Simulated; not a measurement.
Defect calculation, host KNbO$_{3}$

Theory: DFT PBE, scalar-relativistic, plane waves, PAW. Settings: 420 eV cutoff, 2×2×2 k-mesh, Gaussian smearing of 0.01 eV, collinear spin.

Host crystal, relaxed:

```cif
data_structure
_symmetry_space_group_name_H-M 'P 1'
_symmetry_Int_Tables_number 1
_cell_length_a 3.9931
_cell_length_b 3.9931
_cell_length_c 4.2206
_cell_angle_alpha 90.000
_cell_angle_beta 90.000
_cell_angle_gamma 90.000
_cell_volume 67.30
loop_
_atom_site_label
_atom_site_type_symbol
_atom_site_fract_x
_atom_site_fract_y
_atom_site_fract_z
_atom_site_occupancy
K1 K 0.50000 0.50000 0.50650 1
Nb1 Nb 0.00000 0.00000 0.02429 1
O1 O 0.50000 0.00000 0.97260 1
O2 O 0.00000 0.50000 0.97260 1
O3 O 0.00000 0.00000 0.45881 1
```

Supercell of 40 atoms, rows in host cell vectors: 0 0 -2; 2 0 -1; 0 -2 -1. Atoms relax at the host's cell, keeping the symmetry that the supercell leaves at the site. The cell is small, so energies carry finite-size errors of tenths of an eV. The host's Kohn–Sham gap is 1.59 eV. Atoms are taken from and returned to the elements' standard states.

Starting moments were lost in some runs.

The defect is an interstitial at (0.000, 0.500, 0.450) of the host cell.

```tsv
charge	E_f at the valence band top (eV)	moment (μB)	largest move (Å)	atoms near the site
0	-0.23	0.00	0.32	2 O at 1.94 Å, 2 O at 2.00 Å, 2 K at 2.32 Å, 2 Nb at 2.84 Å
```

(1) Which element is it? Judge by the nearest distance in charge 0 and covalent radii.
A. V
B. Li
C. Ru
D. W
E. Rh

Answers

(1) B. The nearest neighbour is O at 1.94 Å, and the summed covalent radii with O are 1.94 Å for Li, 2.08 Å for Rh, 2.12 Å for Ru, 2.19 Å for V, 2.28 Å for W, so Li fits best. Bonds can miss such sums by a tenth of an ångström or more.

Cost: 6 of the runs behind this needed 3.3 s to 4.7 min of wall time each (median 4.6 s), on 1 to 4 threads of Intel Xeon 6975P-C (Granite Rapids), where recorded. Of these: PBE single point (40 atoms), 4.4 s on 4 threads; PBE relaxation (41 atoms), 4.7 min on 4 threads. Launch command of the longest: `dft run input.yaml --threads 4 --pin off --max-ram 6144MiB --backend cpu --events-out ev --progress --plain --runs-dir out`. This isn't a like-for-like benchmark. Some machines were shared with other jobs. The program was a development build.
